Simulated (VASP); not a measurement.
# MgTe (P6_3/mmc) in VASP: notebook, part 2 of 2

VASP 6.6.1.

### 3 Single point, LDA (strain -0.080 along x and y, -0.040 along z, atoms carried along)

INCAR

```
SYSTEM = MgTe
ALGO = Normal
EDIFF = 1E-6
ENCUT = 520
ISIF = 2
ISMEAR = 0
LASPH = .True.
LCHARG = .False.
LREAL = .False.
LWAVE = .False.
NBANDS = 16
NELM = 100
PREC = Accurate
SIGMA = 0.05
```

KPOINTS

```
k-points
0
Gamma
  9 9 4
  0 0 0
```

POSCAR

```
MgTe
1.0
    3.8056329958      0.0000000000      0.0000000000
   -1.9028164979      3.2957748518      0.0000000000
    0.0000000000      0.0000000000      6.4745765120
Mg Te
2 2
Direct
    0.0000000000      0.0000000000      0.5000000000
    0.0000000000      0.0000000000      0.0000000000
    0.3333333333      0.6666666667      0.2500000000
    0.6666666667      0.3333333333      0.7500000000
```

Potentials or basis: VASP PAW LDA potentials, release 64 (Mg, Te).

Launch:

```bash
cat potpaw_LDA.64/Mg/POTCAR potpaw_LDA.64/Te/POTCAR > POTCAR
mpirun -np 1 vasp_std > vasp.out
```

OUTCAR:

```text
SYSTEM = MgTe
   EDIFF = 1E-6
   ENCUT = 520
   ISIF = 2
   ISMEAR = 0
   LASPH = .True.
   LREAL = .False.
   NELM = 100
   PREC = Accurate

 ion  position               nearest neighbor table
   1  0.000  0.000  0.500-   3 2.73   4 2.73   3 2.73   4 2.73   4 2.73   3 2.73   2 3.24   2 3.24

   2  0.000  0.000  0.000-   3 2.73   4 2.73   3 2.73   4 2.73   4 2.73   3 2.73   1 3.24   1 3.24

   3  0.333  0.667  0.250-   1 2.73   2 2.73   1 2.73   2 2.73   1 2.73   2 2.73
   4  0.667  0.333  0.750-   1 2.73   2 2.73   1 2.73   2 2.73   1 2.73   2 2.73

  LATTYP: Found a hexagonal cell.
 ALAT       =     3.8056329958
 C/A-ratio  =     1.7013139520

  Lattice vectors:

 A1 = (   3.8056329958,   0.0000000000,   0.0000000000)
 A2 = (  -1.9028164979,   3.2957748518,   0.0000000000)
 A3 = (   0.0000000000,   0.0000000000,   6.4745765120)

Analysis of symmetry for initial positions (statically):
=====================================================================
 Subroutine PRICEL returns:
 Original cell was already a primitive cell.

 Routine SETGRP: Setting up the symmetry group for a
 hexagonal supercell.

 Subroutine GETGRP returns: Found 24 space group operations
 (whereof 12 operations were pure point group operations)
 out of a pool of 24 trial point group operations.

The static configuration has the point symmetry D_3d.
 The point group associated with its full space group is D_6h.

Analysis of symmetry for dynamics (positions and initial velocities):
=====================================================================
 Subroutine PRICEL returns:
 Original cell was already a primitive cell.

 Routine SETGRP: Setting up the symmetry group for a
 hexagonal supercell.

 Subroutine GETGRP returns: Found 24 space group operations
 (whereof 12 operations were pure point group operations)
 out of a pool of 24 trial point group operations.

The dynamic configuration has the point symmetry D_3d.
 The point group associated with its full space group is D_6h.

 Subroutine INISYM returns: Found 24 space group operations
 (whereof 12 operations are pure point group operations),
 and found     1 'primitive' translations

----------------------------------------------------------------------------------------

                                     Primitive cell

  volume of cell :      81.2074

  direct lattice vectors                    reciprocal lattice vectors
     3.805632996  0.000000000  0.000000000     0.262768375  0.151709392  0.000000000
    -1.902816498  3.295774852  0.000000000     0.000000000  0.303418785  0.000000000
     0.000000000  0.000000000  6.474576512     0.000000000  0.000000000  0.154450256

  length of vectors
     3.805632996  3.805632996  6.474576512     0.303418785  0.303418785  0.154450256

  position of ions in fractional coordinates (direct lattice)
     0.000000000  0.000000000  0.500000000
     0.000000000  0.000000000  0.000000000
     0.333333333  0.666666667  0.250000000
     0.666666667  0.333333333  0.750000000

  ion indices of the primitive-cell ions
   primitive index   ion index
                 1           1
                 2           2
                 3           3
                 4           4

----------------------------------------------------------------------------------------

 KPOINTS: k-points

Automatic generation of k-mesh.
[... 27 lines left out ...]
  0.444444  0.000000  0.000000      6.000000
  0.111111  0.111111  0.000000      6.000000
[... 16 lines left out ...]
  0.333333  0.222222  0.250000     24.000000
  0.333333  0.333333  0.250000      4.000000
 [... further k-points ...]
   k-points           NKPTS =     36   k-points in BZ     NKDIM =     36   number of bands    NBANDS=     16
   number of dos      NEDOS =    301   number of ions     NIONS =      4
   total plane-waves  NPLWV =  37632
   dimension x,y,z NGX =    28 NGY =   28 NGZ =   48
   dimension x,y,z NGXF=    56 NGYF=   56 NGZF=   96
   ions per type =               2   2
   NGX,Y,Z   is equivalent  to a cutoff of  12.23, 12.23, 12.32 a.u.
   NGXF,Y,Z  is equivalent  to a cutoff of  24.46, 24.46, 24.65 a.u.
 SYSTEM =  MgTe
   PREC   = accura    normal or accurate (medium, high low for compatibility)
   ISTART =      0    job   : 0-new  1-cont  2-samecut
   ICHARG =      2    charge: 1-file 2-atom 10-const
   ISPIN  =      1    spin polarized calculation?
   LNONCOLLINEAR =      F non collinear calculations
   LSORBIT =      F    spin-orbit coupling
   LASPH  =      T    aspherical Exc in radial PAW
   ENCUT  =  520.0 eV  38.22 Ry    6.18 a.u.   7.08  7.08 12.04*2*pi/ulx,y,z
   NELM   =    100;   NELMIN=  2; NELMDL= -5     # of ELM steps
   EDIFF  = 0.1E-05   stopping-criterion for ELM
   LREAL  =      F    real-space projection
   EDIFFG = 0.1E-04   stopping-criterion for IOM
   NSW    =      0    number of steps for IOM
   IBRION =     -1    ionic relax: 0-MD 1-quasi-New 2-CG
   NFREE  =      0    steps in history (QN), initial steepest desc. (CG)
   ISIF   =      2    stress and relaxation
   ISYM   =      2    0-nonsym 1-usesym 2-fastsym
   POTIM  = 0.5000    time-step for ionic-motion
   TEBEG  =    0.0;   TEEND  =   0.0 temperature during run
   PSTRESS=    0.0 pullay stress
   NELECT =      16.0000    total number of electrons
   NUPDOWN=      -1.0000    fix difference up-down
   EMIN   =  10.00;   EMAX   =-10.00  energy-range for DOS
   EFERMI =   0.00;   METHOD = LEGACY
   ISMEAR =     0;   SIGMA  =   0.05  broadening in eV -4-tet -1-fermi 0-gaus
   EFERMI_NEDOS =   21; number of points for ismear=-14 and -15
   IALGO  =     38    algorithm
   IMIX   =      4    mixing-type and parameters
     AMIX     =   0.40;   BMIX     =  1.00
     AMIX_MAG =   1.60;   BMIX_MAG =  1.00
  volume/ion in A,a.u.               =      20.30       137.00
  Fermi-wavevector in a.u.,A,eV,Ry     =   0.952612  1.800176 12.346884  0.907470
  Thomas-Fermi vector in A             =   2.081191
   LORBIT       =      0    0 simple, 1 ext, 2 COOP (PROOUT), +10 PAW based schemes
   GGA     = CA    functional components
   LHFCALC =     F    Hartree Fock is set to
   AEXX    =    0.0000 exact exchange contribution
   IVDW    =     0    specifies the selected vdW correction
   LEPSILON=     F    determine dielectric tensor
   LRPA    =     F    only Hartree local field effects (RPA)
 non-spin polarized calculation
 Gauss-broadening in eV      SIGMA  =   0.05
  energy-cutoff  :      520.00
  volume of cell :       81.21
 maximum number of plane-waves:      2202
   NGX = 15   NGY = 15   NGZ = 25

 number of electron      16.0000001 magnetization

 Free energy of the ion-electron system (eV)
  ---------------------------------------------------
  ext. energy  EPLUGINS =         0.00000000
  ---------------------------------------------------
  free energy    TOTEN  =       -13.87620415 eV

  energy without entropy =      -13.87620415  energy(sigma->0) =      -13.87620415

 E-fermi :   7.7122     XC(G=0): -10.3477

 val. band max:        7.4394414061   @ k =   0.0000   0.0000   0.0000
 cond. band min:       8.0236829321   @ k =   0.3333   0.3333   0.0000
 fundamental gap:      0.5842415259
 Fermi energy:         7.7122408142

 k-point     1 :       0.0000    0.0000    0.0000
  band No.  band energies     occupation
      1      -5.8677      2.00000
      2      -4.1770      2.00000
      3       0.7386      2.00000
      4       6.7516      2.00000
      5       6.7516      2.00000
      6       7.0230      2.00000
[... 433 lines left out ...]
      3       1.6758      2.00000
      4       2.6706      2.00000
      5       2.6706      2.00000
      6       2.9960      2.00000
[... 8 lines left out ...]
     15      15.2342      0.00000
     16      15.8484      0.00000

 [... further k-points ...]

------------------------ aborting loop because EDIFF is reached ----------------------------------------

  FORCE on cell =-STRESS in cart. coord.  units (eV):
  Direction    XX          YY          ZZ          XY          YZ          ZX
  --------------------------------------------------------------------------------------
  -------------------------------------------------------------------------------------
  Total        9.2154362      9.2154362      7.4427375      0.0000000     -0.0000000      0.0000000
  in kB      181.8154018    181.8154018    146.8410495      0.0000000     -0.0000000      0.0000000
  external PRESSURE =     170.1572844 kB  Pullay stress =       0.0000000 kB

 VOLUME and BASIS-vectors are now :
 -----------------------------------------------------------------------------
  energy-cutoff  :      520.00
  volume of cell :       81.21
      direct lattice vectors                 reciprocal lattice vectors
     3.805632996  0.000000000  0.000000000     0.262768375  0.151709392  0.000000000
    -1.902816498  3.295774852  0.000000000     0.000000000  0.303418785  0.000000000
     0.000000000  0.000000000  6.474576512     0.000000000  0.000000000  0.154450256

 POSITION                                       TOTAL-FORCE (eV/Angst)
 -----------------------------------------------------------------------------------
      0.00000      0.00000      3.23729        -0.000000      0.000000      0.000000
      0.00000      0.00000      0.00000        -0.000000      0.000000      0.000000
     -0.00000      2.19718      1.61864         0.000000     -0.000000     -0.000000
      1.90282      1.09859      4.85593        -0.000000     -0.000000      0.000000
 -----------------------------------------------------------------------------------
    total drift:                                0.000000     -0.000000     -0.000000

  FREE ENERGIE OF THE ION-ELECTRON SYSTEM (eV)
  ---------------------------------------------------
  free  energy   TOTEN  =       -13.8762041541 eV

  energy  without entropy=      -13.8762041541  energy(sigma->0) =      -13.87620415
```

stdout:

```text
POSCAR found type information on POSCAR MgTe
 POSCAR found :  2 types and       4 ions
 scaLAPACK will be used
 LDA part: xc-table for (Slater(with rela. corr.)+CA(PZ))
 , standard interpolation
 POSCAR, INCAR and KPOINTS ok, starting setup
 FFT: planning ... GRIDC
 FFT: planning ... GRID_SOFT
 FFT: planning ... GRID
 WAVECAR not read
 entering main loop
```

Run time: 30 s. Hardware: 1 thread of Intel Xeon Platinum 8259CL at 2.50GHz (Skylake/Cascade Lake), shared host; peak memory 0.18 GiB.

What came out:

```
Free energy            : -13.8762 eV
Pressure               : 17.0 GPa
Band gap on the k mesh : 0.58 eV, indirect (least direct gap 2.73 eV)
```

Stress tensor (GPa, compression positive):
```
18.18  0.00  0.00
 0.00 18.18  0.00
 0.00  0.00 14.68
```

Levels at points of the mesh, in eV from the valence-band top:
| k point | band 6 | band 7 | band 8 | band 9 | band 10 | band 11 |
| --- | --- | --- | --- | --- | --- | --- |
| (0.00, 0.00, 0.00) | -0.42 | 0.00 | 0.00 | 3.56 | 3.72 | 4.29 |
| (0.00, 0.00, 0.50) | -0.34 | -0.34 | -0.34 | 3.87 | 3.87 | 5.14 |

Caveat: so large a pressure means that the cell lies far from this level's equilibrium, or that cutoff or potentials fall short; spin-orbit coupling is left out, which moves the levels of the heavy elements; an odd mesh through Γ misses points on the zone boundary, where band edges often lie.

### 4 Single point, LDA (strain -0.080 along x and y, -0.080 along z, atoms carried along)

INCAR

```
PREC = Accurate ; ENCUT = 520
EDIFF = 1E-6 ; ISMEAR = 0
SIGMA = 0.05 ; LREAL = False
LASPH = True ; NELM = 100
ALGO = Normal ; ISIF = 2
LWAVE = False ; LCHARG = False
GGA = CA ; NBANDS = 16
```

KPOINTS

```
Automatic mesh
0
Gamma
  9 9 4
```

POSCAR, as its differences from that of step 3:

```diff
@@ -4,3 +4,3 @@
    -1.9028164979      3.2957748518      0.0000000000
-    0.0000000000      0.0000000000      6.4745765120
+    0.0000000000      0.0000000000      6.2048024906
 Mg Te
```

Launch:

```bash
cat potpaw_LDA.64/Mg/POTCAR potpaw_LDA.64/Te/POTCAR > POTCAR
mpirun -np 1 vasp_std > vasp.out
```

Run time: 30 s. Hardware: 1 thread of Intel Xeon Platinum 8259CL at 2.50GHz (Skylake/Cascade Lake), shared host; peak memory 0.18 GiB.

Results (log left out):

* Free energy: -13.4800 eV
* Pressure: 22.6 GPa
* Band gap on the k mesh: 0.63 eV, indirect (least direct gap 2.53 eV)

Stress tensor (GPa, compression positive):
```
22.36  0.00  0.00
 0.00 22.36  0.00
 0.00  0.00 23.04
```

Levels at points of the mesh, in eV from the valence-band top:
| k point | band 5 | band 6 | band 7 | band 8 | band 9 | band 10 | band 11 | band 12 |
| --- | --- | --- | --- | --- | --- | --- | --- | --- |
| (0.00, 0.00, 0.00) | -1.03 | -0.23 | -0.23 | 0.00 | 3.24 | 3.73 | 4.80 | 5.45 |
| (0.00, 0.00, 0.50) | -0.62 | -0.62 | -0.62 | -0.62 | 3.62 | 3.62 | 4.82 | 4.82 |

Caveat: so large a pressure means that the cell lies far from this level's equilibrium, or that cutoff or potentials fall short; spin-orbit coupling is left out, which moves the levels of the heavy elements; an odd mesh through Γ misses points on the zone boundary, where band edges often lie.

### 5 Single point, LDA (strain -0.040 along x and y, -0.080 along z, atoms carried along)

INCAR

```
SYSTEM = MgTe
ALGO = Fast ; EDIFF = 1E-6
ENCUT = 520 ; GGA = CA
ISIF = 2 ; ISMEAR = 0
LASPH = .True. ; LCHARG = .False.
LREAL = .False. ; LWAVE = .False.
NBANDS = 16 ; NELM = 60
PREC = Accurate ; SIGMA = 0.05
```

KPOINTS

```
k-points
0
Gamma
  9 9 4
  0 0 0
```

POSCAR, as its differences from that of step 4:

```diff
@@ -2,4 +2,4 @@
 1.0
-    3.8056329958      0.0000000000      0.0000000000
-   -1.9028164979      3.2957748518      0.0000000000
+    3.9710953000      0.0000000000      0.0000000000
+   -1.9855476500      3.4390694106      0.0000000000
     0.0000000000      0.0000000000      6.2048024906
```

Potentials or basis: VASP PAW LDA potentials, release 64 (Mg, Te).

Launch:

```bash
cat potpaw_LDA.64/Mg/POTCAR potpaw_LDA.64/Te/POTCAR > POTCAR
mpirun -np 1 vasp_std > vasp.out
```

OUTCAR:

```text
SYSTEM = MgTe
   EDIFF = 1E-6
   ENCUT = 520
   GGA = CA
   ISIF = 2
   ISMEAR = 0
   LASPH = .True.
   LREAL = .False.
   NELM = 60
   PREC = Accurate

 ion  position               nearest neighbor table
   1  0.000  0.000  0.500-   3 2.77   4 2.77   3 2.77   4 2.77   4 2.77   3 2.77   2 3.10   2 3.10

   2  0.000  0.000  0.000-   3 2.77   4 2.77   3 2.77   4 2.77   4 2.77   3 2.77   1 3.10   1 3.10

   3  0.333  0.667  0.250-   1 2.77   2 2.77   1 2.77   2 2.77   1 2.77   2 2.77
   4  0.667  0.333  0.750-   1 2.77   2 2.77   1 2.77   2 2.77   1 2.77   2 2.77

  LATTYP: Found a hexagonal cell.
 ALAT       =     3.9710953000
 C/A-ratio  =     1.5624914594

  Lattice vectors:

 A1 = (   3.9710953000,   0.0000000000,   0.0000000000)
 A2 = (  -1.9855476500,   3.4390694106,   0.0000000000)
 A3 = (   0.0000000000,   0.0000000000,   6.2048024906)

Analysis of symmetry for initial positions (statically):
=====================================================================
 Subroutine PRICEL returns:
 Original cell was already a primitive cell.

 Routine SETGRP: Setting up the symmetry group for a
 hexagonal supercell.
[... 179 lines left out ...]
 cond. band min:       7.6324109133   @ k =   0.3333   0.3333   0.0000
 fundamental gap:      0.4111047012
 Fermi energy:         7.4261156886

 k-point     1 :       0.0000    0.0000    0.0000
  band No.  band energies     occupation
      1      -6.0896      2.00000
      2      -4.2189      2.00000
      3       0.7449      2.00000
      4       5.7525      2.00000
      5       5.7525      2.00000
      6       6.4681      2.00000
[... 433 lines left out ...]
      3       1.1978      2.00000
      4       2.3227      2.00000
      5       2.3227      2.00000
      6       2.7170      2.00000
[... 8 lines left out ...]
     15      14.0047      0.00000
     16      14.3902      0.00000

 [... further k-points ...]

------------------------ aborting loop because EDIFF is reached ----------------------------------------

  FORCE on cell =-STRESS in cart. coord.  units (eV):
  Direction    XX          YY          ZZ          XY          YZ          ZX
  --------------------------------------------------------------------------------------
  -------------------------------------------------------------------------------------
  Total        5.9344930      5.9344930      7.9872212      0.0000000      0.0000000     -0.0000000
  in kB      112.2057189    112.2057189    151.0174327      0.0000000      0.0000000     -0.0000000
  external PRESSURE =     125.1429569 kB  Pullay stress =       0.0000000 kB

 VOLUME and BASIS-vectors are now :
 -----------------------------------------------------------------------------
  energy-cutoff  :      520.00
  volume of cell :       84.74
      direct lattice vectors                 reciprocal lattice vectors
     3.971095300  0.000000000  0.000000000     0.251819693  0.145388168  0.000000000
    -1.985547650  3.439069411  0.000000000     0.000000000  0.290776335  0.000000000
     0.000000000  0.000000000  6.204802491     0.000000000  0.000000000  0.161165485

 POSITION                                       TOTAL-FORCE (eV/Angst)
 -----------------------------------------------------------------------------------
      0.00000      0.00000      3.10240         0.000000      0.000000     -0.000000
      0.00000      0.00000      0.00000         0.000000      0.000000     -0.000000
     -0.00000      2.29271      1.55120        -0.000000      0.000000     -0.000000
      1.98555      1.14636      4.65360         0.000000      0.000000      0.000000
 -----------------------------------------------------------------------------------
    total drift:                               -0.000000      0.000000     -0.000000

  FREE ENERGIE OF THE ION-ELECTRON SYSTEM (eV)
  ---------------------------------------------------
  free  energy   TOTEN  =       -14.1884618149 eV

  energy  without entropy=      -14.1884618149  energy(sigma->0) =      -14.18846181
```

OSZICAR:

```text
N       E                     dE             d eps       ncg     rms          rms(c)
DAV:   1     0.540073650307E+02    0.54007E+02   -0.58738E+03  1152   0.805E+02
DAV:   2    -0.108402903066E+02   -0.64848E+02   -0.58342E+02  1592   0.125E+02
DAV:   3    -0.144722306685E+02   -0.36319E+01   -0.36135E+01  1504   0.315E+01
DAV:   4    -0.145198449330E+02   -0.47614E-01   -0.47610E-01  1464   0.435E+00
DAV:   5    -0.145208029808E+02   -0.95805E-03   -0.95804E-03  1520   0.586E-01    0.623E+00
RMM:   6    -0.142615574842E+02    0.25925E+00   -0.21218E-01  1152   0.182E+00    0.397E+00
RMM:   7    -0.141954092938E+02    0.66148E-01   -0.27331E-01  1227   0.211E+00    0.830E-01
RMM:   8    -0.141883279073E+02    0.70814E-02   -0.28677E-02  1204   0.867E-01    0.157E-01
RMM:   9    -0.141884535312E+02   -0.12562E-03   -0.24305E-03  1436   0.292E-01    0.166E-01
RMM:  10    -0.141884909918E+02   -0.37461E-04   -0.42299E-04  1413   0.120E-01    0.373E-01
RMM:  11    -0.141884611580E+02    0.29834E-04   -0.97505E-05  1358   0.558E-02    0.943E-02
RMM:  12    -0.141884617716E+02   -0.61362E-06   -0.14577E-05  1508   0.250E-02    0.680E-02
RMM:  13    -0.141884618149E+02   -0.43333E-07   -0.23983E-06  1095   0.101E-02
   1 F= -.14188462E+02 E0= -.14188462E+02  d E =-.115415E-10
```

Wall time 40 s (1 thread of Intel Xeon Platinum 8259CL at 2.50GHz (Skylake/Cascade Lake), shared host); peak memory 0.19 GiB.

Results:

```yaml
Free_energy: -14.1885 eV
Pressure: 12.5 GPa
Band_gap_on_the_k_mesh: 0.41 eV, indirect (least direct gap 2.46 eV)
```

Levels at points of the mesh, in eV from the valence-band top:
```csv
k point,band 6,band 7,band 8,band 9,band 10,band 11
"(0.00, 0.00, 0.00)",-0.75,-0.75,0.00,2.46,2.54,4.88
"(0.00, 0.00, 0.50)",-1.09,-1.09,-1.09,2.77,2.77,4.27
```

Caveat: spin-orbit coupling is left out, which moves the levels of the heavy elements; an odd mesh through Γ misses points on the zone boundary, where band edges often lie.

### 6 Overview

| cell | gap on the mesh (eV) | pressure (GPa) |
| --- | --- | --- |
| strain -0.040 along x and y, +0.040 along z, atoms carried along | 0.41 | 2.3 |
| strain -0.080 along x and y, -0.040 along z, atoms carried along | 0.58 | 17.0 |
| strain -0.080 along x and y, -0.080 along z, atoms carried along | 0.63 | 22.6 |
| strain -0.040 along x and y, -0.080 along z, atoms carried along | 0.41 | 12.5 |

Alike in all rows: task single point; level LDA; potentials or basis VASP PAW LDA potentials, release 64 (Mg, Te); no spin polarisation; k mesh 9 × 9 × 4; cutoff (eV) 520; smearing gaussian 0.05 eV.

Caveats: spin-orbit coupling is left out, which moves the levels of the heavy elements; an odd mesh through Γ misses points on the zone boundary, where band edges often lie; so large a pressure means that the cell lies far from this level's equilibrium, or that cutoff or potentials fall short (some runs).

Absolute energies hang on the potentials; compare differences alone.
